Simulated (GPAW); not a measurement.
Runs of GPAW 26.7.0 on Zn. The structure is cubic, space group Im-3m (No. 229). The conventional cell has a = 3.138 Å, b = 3.138 Å, c = 3.138 Å, α = 90.00°, β = 90.00°, γ = 90.00°. Zn (site symmetry m-3m) has 8 Zn at 2.72 Å as nearest neighbours. This isn't the form of Zn at room conditions, which is hcp.

| task | level | potentials or basis | cell | k mesh | cutoff (eV) | smearing | maxiter | optimizer | fmax | max steps | convergence | mesh quality | gap on the mesh (eV) | pressure (GPa) | relaxed volume (Å³/atom) |
| --- | --- | --- | --- | --- | --- | --- | --- | --- | --- | --- | --- | --- | --- | --- | --- |
| relaxation of cell and atoms | PBEsol+D4 | PAW data sets generated in the run's folder for this functional, pw | relaxed | 12 × 12 × 12 | 600 | fermi-dirac 0.05 eV | 150 | BFGS | 0.02 eV/Å | 60 | density=1e-05 forces=0.0001 | not flagged | none | 0.0 | (a) |
| G0W0 quasiparticle levels | LDA | the program's PAW data sets (release 1.2.1) made for this functional, pw | as given | 6 × 6 × 6 | 450 | fermi-dirac 0.05 eV | 150 | - | - | - | - | coarse | none | - | - |
| single point | LDA | the program's PAW data sets (release 1.2.1) made for this functional, pw | as given | 10 × 10 × 10 | 450 | fermi-dirac 0.05 eV | 120 | - | - | - | default | not flagged | none | (b) | - |
| single point | PBEsol | PAW data sets generated in the run's folder for this functional, pw | as given | 12 × 12 × 12 | 600 | gaussian 0.05 eV | 150 | - | - | - | - | not flagged | none | -5.3 | - |
| single point | PBEsol+D3(BJ) | PAW data sets generated in the run's folder for this functional, pw | as given | 12 × 12 × 12 | 600 | methfessel-paxton 0.2 eV | 150 | - | - | - | - | not flagged | none | -9.2 | - |
| single point | PBEsol | PAW data sets generated in the run's folder for this functional, pw | as given | 12 × 12 × 12 | 600 | fermi-dirac 0.05 eV | 150 | - | - | - | - | not flagged | none | -5.4 | - |
| single point | LDA | the program's PAW data sets (release 1.2.1) made for this functional, pw | the cell as VASP's run set it | 12 × 12 × 12 | 600 | gaussian 0.02 eV | 150 | - | - | - | - | not flagged | none | -8.7 | - |
| relaxation of cell and atoms | PBEsol | PAW data sets generated in the run's folder for this functional, pw | relaxed | 12 × 12 × 12 | 600 | fermi-dirac 0.05 eV | 150 | BFGS | 0.02 eV/Å | 60 | density=1e-05 forces=0.0001 | not flagged | none | -0.1 | 14.24 |

Alike in all rows: no spin polarisation.

Question: Fill in the values left out.

Answer: (a) 13.88; (b) -9.8.

Caveats: some runs use coarse meshes; the real-space grid changes only in steps as the cell moves (some runs); pairwise dispersion overbinds metals, which lowers pressure and volume (some runs); G0W0 is unreliable with partly filled bands (some runs); the long-wavelength limit can be off by several per cent where d states take part (some runs); the cutoff is short for stress and forces, so pressures can be off by a GPa or more (some runs); this smearing can pin the Fermi level at a band edge (some runs).

A k mesh can miss the band edges.

A gap of «none» marks a metal or a gap under the smearing width.

Not every run made on this cell is shown here.

Run times: 8 timed runs behind this took 4.4 s to 3.6 min of wall time each (median 12 s), on one thread of various Arm Neoverse and Intel Xeon processors. Of these: LDA single point (2 runs), 4.4 to 9.1 s each; PBEsol single point (2 runs), 8.3 to 12 s each; PBEsol+D3(BJ) single point, 12 s; PBEsol cell relaxation, 28 s; PBEsol+D4 cell relaxation, 38 s. The times give a sense of scale, and aren't a controlled comparison. The hosts were shared with other jobs, which can slow a run.
